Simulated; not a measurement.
This session for a convergence test of the plane-wave cutoff of Sb2Au, space group Fm-3m with the program through its Python package holds a mistake.

Run as a notebook:

In [1]:
```python
from dataclasses import dataclass

import dft as az
import matplotlib.pyplot as plt
```

In [2]:
```python
@dataclass(frozen=True)
class RunConfig:
    functional: str = "pbe"
    kspacing: float = 0.24
    filling: str = "Fermi-Dirac"
    sigma: float = 0.1


cfg = RunConfig()
```

In [3]:
```python
lattice = az.Lattice.of(
    (0.0, 3.328, 3.328),
    (3.328, 0.0, 3.328),
    (3.328, 3.328, 0.0),
)
sites = [
    ("Sb", (0.25, 0.25, 0.25)),
    ("Sb", (0.75, 0.75, 0.75)),
    ("Au", (0.0, 0.0, 0.0)),
]
cell = az.Crystal(lattice=lattice)
for symbol, position in sites:
    cell = cell.atom(symbol, position)
```

In [4]:
```python
setup = (
    cell.calculation()
    .functional(cfg.functional)
    .kpoints(spacing=cfg.kspacing)
    .occupations(cfg.filling, width=cfg.sigma)
)
```

In [5]:
```python
rows = []
for value in [250, 325, 400, 475, 550]:
    data = setup.basis(value).report
    rows.append((value, data["free_energy_ev"] / len(data["lattice"]["sites"]), data["n_iterations"], data["n_pw"]))
```
```text
Traceback (most recent call last):
  File "<cell 5>", line 3, in <module>
    data = setup.basis(value).report
           ^^^^^^^^^^^^^^^^^^^^^^^^^
AttributeError: 'Calculation' object has no attribute 'report'
```

Find the fault and give the corrected session.

The fault: the calculation is never run. The correction:

```diff
--- before
+++ after
@@
 for value in [250, 325, 400, 475, 550]:
-    data = setup.basis(value).report
+    data = setup.basis(value).run(threads=1).report
     rows.append((value, data["free_energy_ev"] / len(data["lattice"]["sites"]), data["n_iterations"], data["n_pw"]))
```

Notebook, run cell by cell (the value of a cell's last expression is shown):

(earlier cells as before)

In [5]:
```python
rows = []
for value in [250, 325, 400, 475, 550]:
    data = setup.basis(value).run(threads=1).report
    rows.append((value, data["free_energy_ev"] / len(data["lattice"]["sites"]), data["n_iterations"], data["n_pw"]))
```
```text
DeckWarning: basis.ecutwfc = 250 eV is below the records' recommended 420 eV, and the density's cutoff is lower with it unless basis.ecutrho_ratio is high enough to keep the records' density cutoff: compare with a run at a higher cutoff
DeckWarning: basis.ecutwfc = 325 eV is below the records' recommended 420 eV, and the density's cutoff is lower with it unless basis.ecutrho_ratio is high enough to keep the records' density cutoff: compare with a run at a higher cutoff
DeckWarning: basis.ecutwfc = 400 eV is below the records' recommended 420 eV, and the density's cutoff is lower with it unless basis.ecutrho_ratio is high enough to keep the records' density cutoff: compare with a run at a higher cutoff
```

In [6]:
```python
print(" cutoff (eV)   F/atom (eV)    iterations   plane waves")
for row in rows:
    print(f"{str(row[0]):>12s}  {row[1]:12.5f}  {row[2]:12d}  {row[3]:12d}")

# the last row is the reference
for row in rows[:-1]:
    shift = 1000 * (row[1] - rows[-1][1])
    print(f"{row[0]}: {shift:+.2f} meV/atom" + ("  (within 1 meV)" if abs(shift) < 1 else ""))
plt.figure(figsize=(4.5, 3))
plt.plot([str(row[0]) for row in rows], [1000 * (row[1] - rows[-1][1]) for row in rows], "o-")
plt.xlabel("cutoff (eV)")
plt.ylabel("F - F(last) (meV/atom)")
plt.tight_layout()
plt.savefig("ecut.png", dpi=100)
```
```text
 cutoff (eV)   F/atom (eV)    iterations   plane waves
         250   -8704.80361             6           645
         325   -8705.95637             6           941
         400   -8705.97916             6          1363
         475   -8705.98074             6          1759
         550   -8705.98107             6          2109
250: +1177.46 meV/atom
325: +24.70 meV/atom
400: +1.91 meV/atom
475: +0.33 meV/atom  (within 1 meV)
```

Caveats:
- For a metal this k-point mesh is coarse: on a finer one energies can move by several to tens of meV an atom and pressures by half a GPa or more, differences at one mesh by less.
- Spin-orbit coupling, which matters for elements this heavy, is left out.
- The structure is a deposited one; some such entries were measured under pressure or heat, so a shift against it needn't be the functional's error alone.
- Warnings are shown shortened and without file and line.
- Shifts are counted from the last row, which is itself no proven limit.
- Wall time of the script: 8.6 s on 1 thread of Arm Neoverse V2 (shared host), peak memory 0.47 GiB.
